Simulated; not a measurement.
# SiC (Moissanite 3C) (P1) in the unnamed code: convergence with scf convergence dr2 threshold

Aim: find how far scf convergence dr2 threshold must go before the results for SiC (Moissanite 3C) settle, at PBE. This setting moves, with any that are tied to it; all else stays.

Everything below comes from runs of the unnamed code. Logs are shortened: lines on timing, memory, paths and dates and some standing lists are left out, and cuts for length are marked.

### Step 1. The cell of the first run

The typed cell holds 2 atoms: a = 3.082 Å, b = 3.082 Å, c = 3.082 Å, α = 60.00°, β = 60.00°, γ = 60.00°.

The cell isn't the ideal one: atoms moved at random, drawn with an rms of 0.05 Å.

### Step 2. With scf convergence dr2 threshold 0.01

File input.yaml:

```yaml
crystal:
  lattice:
    - [0.0, 2.179, 2.179]
    - [2.179, 0.0, 2.179]
    - [2.179, 2.179, 0.0]
  atoms:
    - { symbol: Si, position: [0.022997, -0.024471, -0.002805] }
    - { symbol: C, position: [0.783053, 0.745, 0.741904] }
hamiltonian:
  xc: pbe
  pseudopotentials: { kind: paw, source: jth }
kpoints:
  mp_grid: { grid: [8, 8, 8] }
scf:
  occupations: { method: gaussian, width: 0.1 }
  convergence: { dr2_threshold: 0.01 }
output:
  forces: true
  stress: true
  eigenvalues: true
```

Potentials or basis: JTH PAW.

On the command line:

```
$ dft run input.yaml --threads 2 --pin off --max-ram 5632MiB --backend cpu --events-out ev --progress --plain --runs-dir out
```

The program printed:

```text
Warning: the checks of this Si dataset prove no rule for summing its radial tables, as where they were carried onto another mesh than they were made on, and Gregory's rule is taken, under which a leading mesh point left out moves its sums only by what lay on the interval it spanned. That does not make them correct, and they differ from Quantum ESPRESSO's on this file; a re-export a fraction of a mesh step off can move them. hamiltonian.pseudopotentials.radial_quadrature: simpson_from_first_knot sums it by `pw.x`'s rule; on a PAW file no value gives `pw.x`'s numbers. What more to know: hamiltonian.pseudopotentials.radial_quadrature, in the input reference
Warning: the checks of this C dataset prove no rule for summing its radial tables, as where they were carried onto another mesh than they were made on, and Gregory's rule is taken, under which a leading mesh point left out moves its sums only by what lay on the interval it spanned. That does not make them correct, and they differ from Quantum ESPRESSO's on this file; a re-export a fraction of a mesh step off can move them. hamiltonian.pseudopotentials.radial_quadrature: simpson_from_first_knot sums it by `pw.x`'s rule; on a PAW file no value gives `pw.x`'s numbers. What more to know: hamiltonian.pseudopotentials.radial_quadrature, in the input reference
Warning: scf.convergence.dr2_threshold = 1e-2 eV is looser than this run's default, which is 1e-7 eV or tighter. The error in the forces grows as the threshold's square root, so leave the key out unless less accurate forces are enough
Warning: output.stress: scf.convergence.dr2_threshold = 1e-2 eV is looser than the 2e-10 eV advised for a printed stress (1e-10 eV for each atom of the cell: 2). What an SCF threshold leaves in a stress goes as its square root, and in the free energy as the threshold itself, and one threshold admits the most on a small cell: of the crystals measured, under no hybrid functional and no lock of the moments, on runs that ended without the residual-converged pass, on stresses that held no estimate of that error, the worst erred by over 100 MPa in a component at 1e-7 eV an atom and by under 5 at 1e-10. Set scf.convergence.dr2_threshold to 2e-10 eV or tighter. The threshold is an SCF's pass mark: one that does not reach it within its budget of iterations ends unconverged, or closes short of it on a stop that the run arms, and scf.convergence.dr2_threshold's page says what that costs each kind of run
Warning: RAYON_NUM_THREADS=2 ignored (pool sized by the plan → 2); use --threads N
Engine: dft, x86_64-unknown-linux-gnu
Pseudopotentials: kind: paw
Pseudopotential: Si, paw, valence charge 4, recommended cutoff 390 eV (normal), Si.paw
Pseudopotential: C, paw, valence charge 4, recommended cutoff 780 eV (normal), C.paw
Functional definition: PBE
  parameter kappa = 0.804
  parameter beta = 0.06672455060314922
  exchange = pbe_x(kappa = kappa, mu = beta*pi^2/3)
  correlation = pbe_c(beta = beta)
Crystal: 2 atoms, lattice volume = 20.692 Å³
Basis set: ecut = 780 eV, 965 PW (Γ), exchange–correlation on 80×80×80 points (8 copies of the dense FFT grid, shifted against one another)
Bands: 8, of which v1, the nominal top of the filled ones, is band 4 counted from 1 (3 counted from 0)
Symmetry: 1 space group operations
Space group: P1 (ITA 1), of the structure as read, at distance tolerance 2.7e-5 Å
k-points: 260 of 512 (time reversal used)
Non-local potential: Si, projectors of the file, l = 0: 2, l = 1: 2
Non-local potential: C, projectors of the file, l = 0: 2, l = 1: 2
PAW form: soft (Blöchl's): semilocal exchange-correlation on the pseudo side does not see the compensation charge
PAW one-centre angular grid: Si, 110 points (default); XC on 97 of its mesh's 825 points in the sphere
PAW one-centre angular grid: C, 110 points (default); XC on 81 of its mesh's 739 points in the sphere
Initial density: superposition of atomic densities (chi_scale 0.1, normalization cell, long waves kept (reshape's long-wave potential 0.00 eV rms))
Initial wavefunctions: pseudopotential atomic-orbital guess
Functional: x = pbe(κ = 0.804, μ = 0.2195149727645171), c = pbe(β = 0.06672455060314922)
SCF iter   1: F=—  HF=-888.562931 eV  |F-HF|=—  |Δ(HF+E_count)|=         —  Δρ=1.41e-1  dr2=5.01e0  ethr=3.10e-3  ⟨swp⟩=6.8  Hψ=20460  notcnv=0
preconditioner: auto → none  [insulator: Δε(μ)=2.957 eV  Ē_g=14.761 eV  σ=0.100 eV  W_gap=1.00  n_scr=0 (ndim 8)  ℏωp=23.1 eV  f_vac=0.003  D(μ)=0.00/eV (n_scr^D=0)  ε∞_Penn≈3.4]
SCF iter   2: F=—  HF=-887.111722 eV  |F-HF|=—  |Δ(HF+E_count)|=    1.45e0  Δρ=5.00e-2  dr2=3.24e-1  ethr=3.10e-3  ⟨swp⟩=3.0  Hψ=7286  notcnv=0
SCF iter   3: F=—  HF=-887.035193 eV  |F-HF|=—  |Δ(HF+E_count)|=   7.65e-2  Δρ=1.99e-2  dr2=4.21e-2  ethr=3.10e-3  ⟨swp⟩=2.3  Hψ=4334  notcnv=0
SCF iter   4: F=-887.034457 eV  HF=-887.034408 eV  |F-HF|=4.93e-5  |Δ(HF+E_count)|=   7.86e-4  Δρ=1.33e-3  dr2=2.35e-4  ethr=1.25e-4  ⟨swp⟩=10.1  Hψ=19306  notcnv=0
solved again in the potential of the output density, the published lower band edge moves by more than its bar of 0.0102 eV — the edges read 9.822 and 10.863 eV as published, apart by 1.040 eV, and 9.841 and 10.869 eV there, apart by 1.028 eV (bands.shift_under_output_density in the report); what that solve read of every published level stands there too (table_levels), under no notice of its own; the gap depends on these edges, and so does fermi_energy_ev where the fill places it by them, and anything measured from that level: a work function, a level alignment, the zero of a density of states (output.eigenvalues, Limitations)
SCF 1 converged in 4 iterations: F = -887.034457 eV  dr2 = 2.35e-4
SCF converged after 4 iterations
Free energy (F): -887.034457 eV
Harris-Foulkes:  -887.034408 eV  (|F-HF|=4.93e-5)
Internal energy: -887.034457 eV  (E = F + TS)
E sigma→0 (E₀):  -887.034457 eV
Fermi energy:    10.338221 eV
--- Per-component energies (eV) ---
  E_band       = 28.772130
  E_kinetic    = 138.227007
  E_local      = -95.572679  (includes V_loc(G=0)·N_el)
  E_nonlocal   = 40.031311
  E_hartree    = 32.016271
  E_xc         = -125.786906
  E_vxc        = -109.964022  (∫ρ·V_xc dr)
  E_paw        = -591.290986  (= ΣΔE_a)
  E_vpaw       = -7.861374  (= ΣTr[D̂ρ^β])
  E_aug_tail   = 0.000009  (compensation charges beyond the density's cutoff)
  E_ewald      = -284.658484
  E_smearing   = -0.000000  (= −TS)
  E_closure    = 0.000000  (closes the sum)
  Σ components = -887.034457   (vs F -887.034457, Δ=0.00e0)
--- Forces (eV/Å), atoms counted from 1 ---
  atom   1  Si     0.64141668     0.33709691     1.24639686
  atom   2  C     -0.64145181    -0.33711673    -1.24633785
  max |Σ_I F_I| component: 5.90e-5 eV/Å
--- Stress (GPa, compression-positive) ---
        3.462366       4.167800       1.252079
        4.167800       3.619872       2.171386
        1.252080       2.171388       2.884580
  P = ⅓ Tr σ = 3.3223 GPa (33.223 kbar)
--- Band table (eV; the first three rows and the last of 260) ---
  k-point 0: bands = ["-5.9196", "9.1364", "9.5565", "9.8224", "15.6692", "16.6687", "16.7624", "16.9702"]
  k-point 1: bands = ["-5.6148", "7.9253", "9.1017", "9.6046", "15.9117", "16.9790", "17.1416", "17.5167"]
  k-point 2: bands = ["-4.7230", "5.1515", "8.6679", "9.1866", "15.4451", "17.1560", "17.7397", "18.8000"]
  k-point 259: bands = ["-2.2649", "0.7355", "8.4039", "8.6839", "14.9236", "16.6857", "17.0512", "19.5271"]
```

It took 12 s on 2 threads of Intel Xeon at 2.50GHz (Skylake/Cascade Lake), shared host; peak memory 0.48 GiB.

Results:

```
Free energy            : -887.0345 eV
Pressure               : 3.3 GPa
Largest force          : 1.442 eV/Å
Band gap on the k mesh : 1.04 eV, indirect (least direct gap 4.41 eV)
```

### Step 3. With scf convergence dr2 threshold 0.001

Changes to input.yaml since step 2:

```diff
@@ -15,3 +15,3 @@
   occupations: { method: gaussian, width: 0.1 }
-  convergence: { dr2_threshold: 0.01 }
+  convergence: { dr2_threshold: 0.001 }
 output:
```

Potentials or basis: JTH PAW.

On the command line:

```
$ dft run input.yaml --threads 2 --pin off --max-ram 5632MiB --backend cpu --events-out ev --progress --plain --runs-dir out
```

It took 12 s on 2 threads of Intel Xeon at 2.50GHz (Skylake/Cascade Lake), shared host; peak memory 0.48 GiB.

Results:

```yaml
Free_energy: -887.0345 eV
Pressure: 3.3 GPa
Largest_force: 1.442 eV/Å
Band_gap_on_the_k_mesh: 1.04 eV, indirect (least direct gap 4.41 eV)
```

### Step 4. With scf convergence dr2 threshold 0.0001

Changes to input.yaml since step 3:

```diff
@@ -15,3 +15,3 @@
   occupations: { method: gaussian, width: 0.1 }
-  convergence: { dr2_threshold: 0.001 }
+  convergence: { dr2_threshold: 0.0001 }
 output:
```

On the command line:

```
$ dft run input.yaml --threads 2 --pin off --max-ram 5632MiB --backend cpu --events-out ev --progress --plain --runs-dir out
```

Wall time 11 s (2 threads of Intel Xeon at 2.50GHz (Skylake/Cascade Lake), shared host); peak memory 0.48 GiB.

What came out:

```yaml
Free_energy: -887.0345 eV
Pressure: 3.4 GPa
Largest_force: 1.443 eV/Å
Band_gap_on_the_k_mesh: 1.04 eV, indirect (least direct gap 4.41 eV)
```

### Step 5. With scf convergence dr2 threshold 1e-05

Changes to input.yaml since step 4:

```diff
@@ -15,3 +15,3 @@
   occupations: { method: gaussian, width: 0.1 }
-  convergence: { dr2_threshold: 0.0001 }
+  convergence: { dr2_threshold: 1.0e-05 }
 output:
```

On the command line:

```
$ dft run input.yaml --threads 2 --pin off --max-ram 5632MiB --backend cpu --events-out ev --progress --plain --runs-dir out
```

It took 11 s on 2 threads of Intel Xeon at 2.50GHz (Skylake/Cascade Lake), shared host; peak memory 0.48 GiB.

What came out:

```yaml
Free_energy: -887.0345 eV
Pressure: 3.4 GPa
Largest_force: 1.443 eV/Å
Band_gap_on_the_k_mesh: 1.04 eV, indirect (least direct gap 4.41 eV)
```

### Step 6. With scf convergence dr2 threshold 1e-06

Changes to input.yaml since step 5:

```diff
@@ -15,3 +15,3 @@
   occupations: { method: gaussian, width: 0.1 }
-  convergence: { dr2_threshold: 1.0e-05 }
+  convergence: { dr2_threshold: 1.0e-06 }
 output:
```

Potentials or basis: JTH PAW.

On the command line:

```
$ dft run input.yaml --threads 2 --pin off --max-ram 5632MiB --backend cpu --events-out ev --progress --plain --runs-dir out
```

It took 14 s on 2 threads of Intel Xeon at 2.50GHz (Skylake/Cascade Lake), shared host; peak memory 0.48 GiB.

It converged, with:

```yaml
Free_energy: -887.0345 eV
Pressure: 3.4 GPa
Largest_force: 1.443 eV/Å
Band_gap_on_the_k_mesh: 1.04 eV, indirect (least direct gap 4.41 eV)
```

### Step 7. With scf convergence dr2 threshold 1e-07

Changes to input.yaml since step 6:

```diff
@@ -15,3 +15,3 @@
   occupations: { method: gaussian, width: 0.1 }
-  convergence: { dr2_threshold: 1.0e-06 }
+  convergence: { dr2_threshold: 1.0e-07 }
 output:
```

On the command line:

```
$ dft run input.yaml --threads 2 --pin off --max-ram 5632MiB --backend cpu --events-out ev --progress --plain --runs-dir out
```

Run time: 12 s. Hardware: 2 threads of Intel Xeon at 2.50GHz (Skylake/Cascade Lake), shared host; peak memory 0.48 GiB.

The run converged. Its results:

```yaml
Free_energy: -887.0345 eV
Pressure: 3.4 GPa
Largest_force: 1.443 eV/Å
Band_gap_on_the_k_mesh: 1.04 eV, indirect (least direct gap 4.41 eV)
```

### Step 8. With scf convergence dr2 threshold 1e-09

Changes to input.yaml since step 7:

```diff
@@ -15,3 +15,3 @@
   occupations: { method: gaussian, width: 0.1 }
-  convergence: { dr2_threshold: 1.0e-07 }
+  convergence: { dr2_threshold: 1.0e-09 }
 output:
```

On the command line:

```
$ dft run input.yaml --threads 2 --pin off --max-ram 5632MiB --backend cpu --events-out ev --progress --plain --runs-dir out
```

It took 15 s on 2 threads of Intel Xeon at 2.50GHz (Skylake/Cascade Lake), shared host; peak memory 0.48 GiB.

Results (log left out):

* Free energy: -887.0345 eV
* Pressure: 3.4 GPa
* Largest force: 1.443 eV/Å
* Band gap on the k mesh: 1.04 eV, indirect (least direct gap 4.41 eV)

### Step 9. With scf convergence dr2 threshold 1e-11

Changes to input.yaml since step 8:

```diff
@@ -15,3 +15,3 @@
   occupations: { method: gaussian, width: 0.1 }
-  convergence: { dr2_threshold: 1.0e-09 }
+  convergence: { dr2_threshold: 1.0e-11 }
 output:
```

Potentials or basis: JTH PAW.

On the command line:

```
$ dft run input.yaml --threads 2 --pin off --max-ram 5632MiB --backend cpu --events-out ev --progress --plain --runs-dir out
```

Wall time 13 s (2 threads of Intel Xeon at 2.50GHz (Skylake/Cascade Lake), shared host); peak memory 0.49 GiB.

The run converged. Its results:

```
Free energy            : -887.0345 eV
Pressure               : 3.4 GPa
Largest force          : 1.443 eV/Å
Band gap on the k mesh : 1.04 eV, indirect (least direct gap 4.41 eV)
```

### Step 10. The series at a glance

```
scf convergence dr2 threshold  energy less the tightest run, at zero smearing (meV/atom)  pressure (GPa)  gap on the mesh (eV)  SCF cycles  CPU time (s)  peak memory (GiB)
                         0.01                                                       0.02            3.32                 1.040           4            18               0.48
                        0.001                                                       0.02            3.32                 1.040           4            18               0.48
                       0.0001                                                       0.00            3.36                 1.036           6            19               0.48
                        1e-05                                                       0.00            3.36                 1.036           6            19               0.48
                        1e-06                                                       0.00            3.36                 1.036           6            25               0.48
                        1e-07                                                       0.00            3.36                 1.036           7            21               0.48
                        1e-09                                                       0.00            3.36                 1.036           8            26               0.48
                        1e-11                                                       0.00            3.36                 1.036          10            22               0.49
```

Against the tightest run, the energy stays within 1 meV/atom from 0.01 on; the pressure stays within 0.1 GPa from 0.01 on; the gap on the mesh stays within 0.01 eV from 0.01 on. The tightest run that finished is the yardstick and may itself not be fully converged.
